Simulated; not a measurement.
**Zr2CN under changes of volume**

One of the cells (12.590 Å³/atom); the others are scaled copies at fixed shape and fractional positions:

```
CELL_PARAMETERS angstrom
1.64498 0.94973 5.37262
-1.64498 0.94973 5.37262
0.00000 -1.89946 5.37262
ATOMIC_POSITIONS crystal
Zr 0.25093 0.25093 0.25093
Zr 0.74907 0.74907 0.74907
N 0.50000 0.50000 0.50000
C 0.00000 0.00000 0.00000
```

The cell comes from a database or a generator and needn't be the stable form of this composition.

* Program: an electronic-structure code
* Functional: r2SCAN
* Potentials or basis: all-electron LAPW, scalar-relativistic
* Cutoff: 252 eV (chosen from the basis error)
* Basis error allowed: 0.002 eV/atom
* k mesh: 9 × 9 × 9
* Occupations: fermi-dirac, width 0.05 eV
* Spin: no spin polarisation

```csv
volume (Å³/atom),energy over the lowest point (meV/atom),pressure (GPa),largest force (eV/Å)
11.835,?,?,?
12.087,15.96,10.8,0.106
12.339,3.68,5.0,0.046
12.590,0.00,-0.2,0.011
12.842,4.08,-4.9,0.064
13.094,15.15,-9.1,0.114
13.346,32.56,-12.9,0.161
```

**Question.** What does the run at 11.835 Å³/atom give?

**Answer.** Energy over the lowest point 37.79 meV/atom; pressure 17.1 GPa; largest force 0.169 eV/Å.

Worked out: A Birch-Murnaghan fit of order 3 (a polynomial in V^(-2/3)) to the other rows has its minimum at 12.58 Å³/atom with B0 = V·E''(V) = 247 GPa and B' = 4.1 at fixed shape and positions, which overstates the stiffness. It gives 37.80 meV/atom at 11.835 Å³/atom, against the run's 37.79, and -dE/dV = 17.1 GPa, against 17.1.

Energies are extrapolated to zero smearing.

Cost: 7 timed runs behind this (r2SCAN single point; inputs of 4 atoms) took 34 to 36 s of wall time each (median 35 s), on 2 threads of Arm Neoverse V1. Launch command: `dft run input.yaml --threads 2 --pin off --max-ram 8192MiB --backend cpu --events-out ev --progress --plain --runs-dir out`. The hosts were shared, so the times are rough. The program was a development build.
